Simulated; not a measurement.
## GaP under changes of volume

One of the cells (20.236 Å³/atom); the others are scaled copies at fixed shape and fractional positions:

```
CELL_PARAMETERS angstrom
3.84172 0.00000 0.00000
-1.92086 3.32703 0.00000
0.00000 0.00000 6.33293
ATOMIC_POSITIONS crystal
Ga 0.33333 0.66667 0.00005
Ga 0.66667 0.33333 0.50005
P 0.33333 0.66667 0.37395
P 0.66667 0.33333 0.87395
```

Measurements of this composition are mostly on another form, of space group No. 216.

```yaml
Program: an electronic-structure code
Functional: RPBE
Potentials_or_basis: built-in PAW
Cutoff: "420 eV (not typed: the program's choice for these potentials)"
k_mesh: 8 × 8 × 4
Occupations: fermi-dirac, width 0.05 eV
Spin: no spin polarisation
```

```csv
volume (Å³/atom),energy over the lowest point (meV/atom),pressure (GPa),gap on the mesh (eV),largest force (eV/Å)
19.022,?,?,?,?
19.427,49.48,8.7,1.56,0.020
19.831,30.32,6.5,1.51,0.012
20.236,16.28,4.6,1.46,0.005
20.641,6.84,2.9,1.41,0.002
21.046,1.55,1.3,1.37,0.008
21.450,0.00,-0.1,1.32,0.014
```

Question: What does the run at 19.022 Å³/atom give?

Answer: Energy over the lowest point 74.31 meV/atom; pressure 11.0 GPa; gap on the mesh 1.52 eV; largest force 0.029 eV/Å.

Worked out: A Birch-Murnaghan fit of order 3 (a polynomial in V^(-2/3)) to the other rows has its minimum at 21.43 Å³/atom with B0 = V·E''(V) = 70 GPa and B' = 4.6 at fixed shape and positions, which overstates the stiffness. It gives 74.41 meV/atom at 19.022 Å³/atom, against the run's 74.31, and -dE/dV = 11.1 GPa, against 11.0. A straight line through the other rows of the gap, of slope -2.41 eV per unit of ln V, extrapolates to 1.61 eV, against the run's 1.52.

Energies are extrapolated to zero smearing.

Caveats: the PAW data sets come from PBE, with cores solved anew for the run's functional, which leaves a small shift of forces and pressure.

A mesh can miss the band edges. Spin-orbit coupling on Ga is left out.

Timing: 7 timed runs behind this (RPBE single point; inputs of 4 atoms) needed 2.5 to 3.6 s of wall time each (median 2.6 s), on 2 threads of Arm Neoverse V1. Launch command: `dft run input.yaml --threads 2 --pin off --max-ram 5120MiB --backend cpu --events-out ev --progress --plain --runs-dir out`. The hosts were shared, so the times are rough. The program was a development build.
